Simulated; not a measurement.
The system is SiO2.

```xyz
9
Lattice="3.9756 2.2953 2.6165 -3.9756 2.2953 2.6165 0.0000 -4.5906 2.6165" Properties=species:S:1:pos:R:3 pbc="T T T"
Si   -0.8574   -1.4851    3.9248
Si   -0.8574    1.4851    3.9248
Si    1.7148    0.0000    3.9248
O    -1.3237    2.2953    2.6165
O     2.6496   -0.0013    2.6165
O    -1.3259   -2.2940    2.6165
O     0.7574    1.3118    3.9248
O     0.7574   -1.3118    3.9248
O    -1.5148    0.0000    3.9248
```

The cell comes from a database or a generator and needn't be the stable form of this composition.

- Program: an electronic-structure code
- Task: relaxation of cell and atoms
- Functional: PBE
- Potentials or basis: built-in PAW
- Cutoff: 420 eV (not typed: the program's choice for these potentials)
- k mesh: 5 × 5 × 5
- Occupations: fermi-dirac, width 0.05 eV
- Spin: no spin polarisation

At the start: volume 15.92 Å³/atom.

Q: Where does the relaxation end?

A: It ends after 8 steps and the volume is 16.37 Å³/atom (+2.9 %); space group R32 (No. 155, to 0.05 Å).

The path:
| step | energy change (eV) | largest force (eV/Å) | volume (Å³) |
| --- | --- | --- | --- |
| 1 | 0.0000 | 0.4210 | 143.26 |
| 2 | -0.0285 | 0.2620 | 145.15 |
| 3 | -0.0368 | 0.0646 | 147.22 |
| 4 | -0.0380 | 0.1101 | 146.90 |
| 5 | -0.0381 | 0.0017 | 146.96 |
| 6 | -0.0511 | 0.0018 | 146.96 |
| 7 | -0.0502 | 0.0014 | 147.34 |
| 8 | -0.0514 | 0.0015 | 147.34 |

Final structure:
```xyz
9
Lattice="4.0201 2.3210 2.6318 -4.0201 2.3210 2.6318 0.0000 -4.6420 2.6318" Properties=species:S:1:pos:R:3 pbc="T T T"
Si   -0.8630   -1.4948    3.9478
Si   -0.8630    1.4948    3.9478
Si    1.7261    0.0000    3.9478
O    -1.3344    2.3210    2.6318
O     2.6773   -0.0048    2.6318
O    -1.3428   -2.3162    2.6318
O     0.7664    1.3275    3.9478
O     0.7664   -1.3275    3.9478
O    -1.5328    0.0000    3.9478
```

Caveat: the plane-wave basis is chosen anew once the cell has moved, so the energies of steps on either side of that aren't comparable; the pressure holds a Pulay correction of +0.5 GPa for the finite cutoff.

The PBE cell relaxation behind this (9 atoms in its input) took 32 s of wall time on 4 threads of Intel Xeon at 2.5 GHz (Skylake/Cascade Lake), with a peak memory of 0.49 GiB. Launch command: `dft run input.yaml --threads 4 --pin off --max-ram 11264MiB --backend cpu --events-out ev --progress --plain --runs-dir out`. The host was shared, so the time is rough. The program was a development build.
